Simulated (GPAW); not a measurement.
# ZnGeAs2 (I-42d) in GPAW: single point with TB-mBJ

Aim: the single point of ZnGeAs2 with TB-mBJ.

Everything below comes from runs of GPAW 26.7.0. Logs are shortened: lines on timing, memory, paths and dates and some standing lists are left out, and cuts for length are marked. The log counts tension as positive stress, the text compression.

**The experiment to reproduce.**

A printed reference work, textbook reports, for a bulk crystal of ZnGeAs2 at 300 K: band gap 1.15 eV.

The runs below are set against these values where they give the same quantity.

## (1) Starting point

It takes space group I-42d (No. 122, tetragonal). Conventional cell: a = 5.670 Å, b = 5.670 Å, c = 11.150 Å, α = 90.00°, β = 90.00°, γ = 90.00°. Around As (site symmetry 2) lie 2 Ge at 2.40 Å and 2 Zn at 2.49 Å. Ge (site symmetry -4) is surrounded by 4 As at 2.40 Å. Zn (site symmetry -4) is surrounded by 4 As at 2.49 Å.

## (2) Single point, TB-mBJ

Contents of run.py:

```python
from ase import Atoms
from ase.dft.bandgap import bandgap
from ase.io import write
from gpaw import GPAW, PW

atoms = Atoms(['As', 'As', 'As', 'As', 'Ge', 'Ge', 'Zn', 'Zn'],
              cell=[[-2.835, 2.835, 5.575],
                    [2.835, -2.835, 5.575],
                    [2.835, 2.835, -5.575]],
              scaled_positions=[[0.139, 0.625, 0.014],
                                [0.875, 0.861, 0.486],
                                [0.611, 0.125, 0.986],
                                [0.375, 0.389, 0.514],
                                [0.25, 0.75, 0.5],
                                [0.5, 0.5, 0.0],
                                [0.75, 0.25, 0.5],
                                [0.0, 0.0, 0.0]],
              pbc=True)

calc = GPAW(mode=PW(600),
            xc='TB09',
            kpts={'size': (6, 6, 6), 'gamma': True},
            occupations={'name': 'fermi-dirac', 'width': 0.05},
            nbands=45,
            convergence={'density': 1e-05, 'energy': 1e-05},
            eigensolver='cg',
            maxiter=150,
            txt='gpaw.txt')
atoms.calc = calc
energy = atoms.get_potential_energy()
calc.write('gs.gpw')
write('result.traj', atoms)
print('Fermi level:', round(calc.get_fermi_level(), 4), 'eV')
print(f'Gap: {bandgap(calc)[0]:.4f} eV, direct: {bandgap(calc, direct=True)[0]:.4f} eV')
```

Potentials or basis: GPAW PAW data sets for LDA (gpaw-data 1.2.1), pw.

Started as:

```bash
> OMP_NUM_THREADS=1 python run.py
```

gpaw.txt:

```text
___ ___ ___ _ _ _
 |   |   |_  | | | |
 | | | | | . | | | |
 |__ |  _|___|_____|  26.7.0
 |___|_|

Input parameters:
  convergence: {density: 1e-05,
                energy: 1e-05}
  eigensolver: cg
  kpts: {gamma: True,
         size: (6, 6, 6)}
  maxiter: 150
  mode: {ecut: 600.0,
         name: pw}
  nbands: 45
  occupations: {name: fermi-dirac,
                width: 0.05}
  xc: TB09

System changes: positions, numbers, cell, pbc, initial_charges, initial_magmoms

Initialize ...

species:
  As:
    name:    Arsenic
    Z:       33.0
    valence: 5
    core:    28
    charge:  0.0  # [|e|]
    compensation charges:
      type: gauss
      rc: 0.33  # [Å]
      lmax: 2
    cutoffs:
      filter: 1.87  # [Å]
      core: 2.96  # [Å]
    projectors
    | kind |    occ | energy [eV] | rcut [Å] |
    |------|--------|-------------|----------|
    |   4s |  2.000 |     -14.691 |    1.058 |
    |   4p |  3.000 |      -5.342 |    1.058 |
    |    s |        |      12.520 |    1.058 |
    |    p |        |      21.869 |    1.058 |
    |    d |        |       0.000 |    1.058 |

    Using partial waves for As as LCAO basis

  Ge:
    name:    Germanium
    Z:       32.0
    valence: 4
    core:    28
    charge:  0.0  # [|e|]
    compensation charges:
      type: gauss
      rc: 0.32  # [Å]
      lmax: 2
    cutoffs:
      filter: 1.77  # [Å]
      core: 3.42  # [Å]
    projectors
    | kind |    occ | energy [eV] | rcut [Å] |
    |------|--------|-------------|----------|
    |   4s |  2.000 |     -11.940 |    1.005 |
    |   4p |  2.000 |      -4.047 |    1.005 |
    |    s |        |      15.272 |    1.005 |
    |    p |        |      23.164 |    1.005 |
    |    d |        |       0.000 |    1.005 |

    Using partial waves for Ge as LCAO basis

  Zn:
    name:    Zinc
    Z:       30.0
    valence: 12
    core:    18
    charge:  0.0  # [|e|]
    compensation charges:
      type: gauss
      rc: 0.37  # [Å]
      lmax: 2
    cutoffs:
      filter: 2.14  # [Å]
      core: 2.28  # [Å]
    projectors
    | kind |    occ | energy [eV] | rcut [Å] |
    |------|--------|-------------|----------|
    |   4s |  2.000 |      -6.218 |    1.286 |
    |   4p |  0.000 |      -1.230 |    1.270 |
    |   3d | 10.000 |     -10.426 |    1.180 |
    |    s |        |      20.994 |    1.286 |
    |    p |        |      25.981 |    1.270 |
    |    d |        |      16.786 |    1.180 |

    Using partial waves for Zn as LCAO basis

Reference energy: -457291.070131  # eV

Spin-paired calculation

Convergence criteria:
 Maximum [total energy] change in last 3 cyles: 1e-05 eV / valence electron
 Maximum integral of absolute [dens]ity change: 1e-05 electrons / valence electron
 Maximum integral of absolute [eigenst]ate change: 4e-08 eV^2 / valence electron
 Maximum number of scf [iter]ations: 150
 (Square brackets indicate name in SCF output, whereas a 'c' in
 the SCF output indicates the quantity has converged.)

Symmetries present (total): 4

  ( 1  0  0)  ( 0  1  0)  ( 0  0  1)  (-1 -1 -1)
  ( 0  1  0)  ( 1  0  0)  (-1 -1 -1)  ( 0  0  1)
  ( 0  0  1)  (-1 -1 -1)  ( 0  1  0)  ( 1  0  0)

216 k-points: 6 x 6 x 6 Monkhorst-Pack grid + [1/12,1/12,1/12]
36 k-points in the irreducible part of the Brillouin zone
       k-points in crystal coordinates                weights
   0:     0.00000000    0.00000000    0.00000000          1/216
   1:     0.16666667   -0.16666667    0.00000000          4/216
   2:     0.16666667   -0.16666667    0.16666667          4/216
   3:     0.16666667    0.00000000    0.00000000          8/216
   4:     0.16666667    0.16666667   -0.16666667          2/216
   5:     0.33333333   -0.33333333   -0.16666667          4/216
   6:     0.33333333   -0.33333333    0.00000000          4/216
   7:     0.33333333   -0.33333333    0.16666667          4/216
   8:     0.33333333   -0.33333333    0.33333333          4/216
   9:     0.33333333   -0.16666667   -0.16666667          8/216
          ...
  35:     0.50000000    0.50000000    0.50000000          1/216

Wave functions: Plane wave expansion
  Cutoff energy: 600.000 eV
  Number of coefficients (min, max): 5956, 5994
  Pulay-stress correction: 0.000000 eV/Ang^3 (de/decut=0.000000)
  Using FFTW library
  ScaLapack parameters: grid=1x1, blocksize=None
  Wavefunction extrapolation:
    Improved wavefunction reuse through dual PAW basis

Occupation numbers: Fermi-Dirac:
  width: 0.0500  # eV

Eigensolver
   CG(niter=4, rtol=3.0e-01)

Densities:
  Coarse grid: 40*40*40 grid
  Fine grid: 80*80*80 grid
  Total Charge: 0.000000

Density mixing:
  Method: separate
  Backend: msr1
  Linear mixing parameter: 0.05
  old densities: 10
  Width of damping distribution: 1.1
  Damping of long wavelength oscillations: 20

Hamiltonian:
  XC and Coulomb potentials evaluated on a 80*80*80 grid
  Using the TB09 Exchange-Correlation functional
  External potential:
    NoExternalPotential

XC parameters: TB09 with 2 nearest neighbor stencil

Number of atoms: 8
Number of atomic orbitals: 42
Number of bands in calculation: 45
Number of valence electrons: 52
Bands to converge: occupied

... initialized

Initializing position-dependent things.

Density initialized from atomic densities
Creating initial wave functions:
  42 bands from LCAO basis set
  3 bands from random numbers

            As

        Ge

          Zn
           As  Ge
             As

              As
        Zn

Atomic positions and initial magnetic moments

Positions:
   0 As     1.417500   -1.338120    4.181250    ( 0.0000,  0.0000,  0.0000)
   1 As     1.338120    1.417500    6.968750    ( 0.0000,  0.0000,  0.0000)
   2 As     1.417500    4.173120   -1.393750    ( 0.0000,  0.0000,  0.0000)
   3 As     1.496880    1.417500    1.393750    ( 0.0000,  0.0000,  0.0000)
   4 Ge     2.835000    0.000000    2.787500    ( 0.0000,  0.0000,  0.0000)
   5 Ge     0.000000    0.000000    5.575000    ( 0.0000,  0.0000,  0.0000)
   6 Zn     0.000000    2.835000    2.787500    ( 0.0000,  0.0000,  0.0000)
   7 Zn     0.000000    0.000000    0.000000    ( 0.0000,  0.0000,  0.0000)

Unit cell:
           periodic     x           y           z      points  spacing
  1. axis:    yes   -2.835000    2.835000    5.575000    40     0.1264
  2. axis:    yes    2.835000   -2.835000    5.575000    40     0.1264
  3. axis:    yes    2.835000    2.835000   -5.575000    40     0.1002

  Lengths:   6.866955   6.866955   6.866955
  Angles:  131.232425 131.232425  71.444064

Effective grid spacing dv^(1/3) = 0.1410

iter:   1 16658.558329
iter:   2 16654.609699   +2.61  -0.91
iter:   3 16662.371163   +1.52  -0.88
iter:   4 16662.326589   +0.70  -1.08
iter:   5 16665.748175   +0.12  -1.06
iter:   6 16669.080874   -0.39  -1.15
iter:   7 16673.946323   -0.61  -1.22
iter:   8 16680.106871   -0.46  -1.35
iter:   9 16684.926065   -0.45  -1.53
iter:  10 16684.207774   -1.12  -1.81
iter:  11 16683.138343   -1.69  -2.12
iter:  12 16681.323242   -1.77  -2.44
iter:  13 16681.532423   -2.39  -2.77
iter:  14 16681.551795   -3.05  -3.14
iter:  15 16681.753437   -3.37  -2.99
iter:  16 16681.756872   -3.78  -3.78
iter:  17 16681.749599   -4.31  -3.63
iter:  18 16681.779253   -4.49  -3.80
iter:  19 16681.768355   -4.79  -4.24
iter:  20 16681.777932   -5.10  -4.12
iter:  21 16681.781111   -5.36  -4.55
iter:  22 16681.786212   -5.52  -4.64
iter:  23 16681.785263   -6.09  -5.19c
iter:  24 16681.785887   -6.39  -5.05c
iter:  25 16681.784533   -6.98  -5.67c
iter:  26 16681.785770   -7.15  -5.59c
iter:  27 16681.786388   -7.46c -5.68c
iter:  28 16681.786051   -8.03c -5.76c
iter:  29 16681.786514c  -8.50c -5.76c

Converged after 29 iterations.

Dipole moment: (-0.631795, 0.631795, 0.000000) |e|*Ang

Energy contributions relative to reference atoms: (reference = -457291.070131)

Kinetic:        +86.552760
Potential:      -71.995874
External:        +0.000000
XC:            +16667.454645
Entropy (-ST):   -0.000000
Local:           -0.225017
SIC:             +0.000000
--------------------------
Free energy:   +16681.786514
Extrapolated:  +16681.786514

Showing only first 2 kpts
 Kpt  Band  Eigenvalues  Occupancy
  0    24      5.16520    2.00000
  0    25      5.22861    2.00000
  0    26      6.54042    0.00001
  0    27      7.11751    0.00000

  1    24      4.62339    2.00000
  1    25      5.07318    2.00000
  1    26      7.37917    0.00000
  1    27      7.40761    0.00000

Fermi level: 5.89942

Gap: 1.312 eV
Transition (v -> c):
  (s=0, k=0, n=25, [0.00, 0.00, 0.00]) -> (s=0, k=0, n=26, [0.00, 0.00, 0.00])
No difference between direct/indirect transitions
Writing to gs.gpw (mode='')
```

Run time: 15 min. Hardware: 1 thread of Arm Neoverse V2, shared host; peak memory 0.65 GiB.

Results:

| Item | Value |
| --- | --- |
| Band gap on the k mesh | 1.31 eV, direct |

Caveat: a model potential gives levels but no total energy; the PAW data sets were made with another functional, which shifts forces and pressure a little.

## (3) For comparison

An earlier run on the cell as given: functional PBE; potentials or basis GPAW PAW data sets (gpaw-data 1.2.1); cutoff 600 eV; basis pw; k mesh 7 × 7 × 7; occupations fermi-dirac, width 0.05 eV; no spin polarisation.

* Pressure: 3.9 GPa
* Largest force: 0.921 eV/Å
* Band gap on the k mesh: 0.36 eV, direct

## (4) Comparison with measurements

Step 2. A measured gap of ZnGeAs2 is 1.15 eV (300 K; a printed reference work, textbook); the calculated 1.31 eV misses it by +0.16 eV. Spin-orbit coupling on As, Ge is left out. The value is that of TB-mBJ on a finite k mesh, which can miss the band edges, without temperature or zero-point motion.
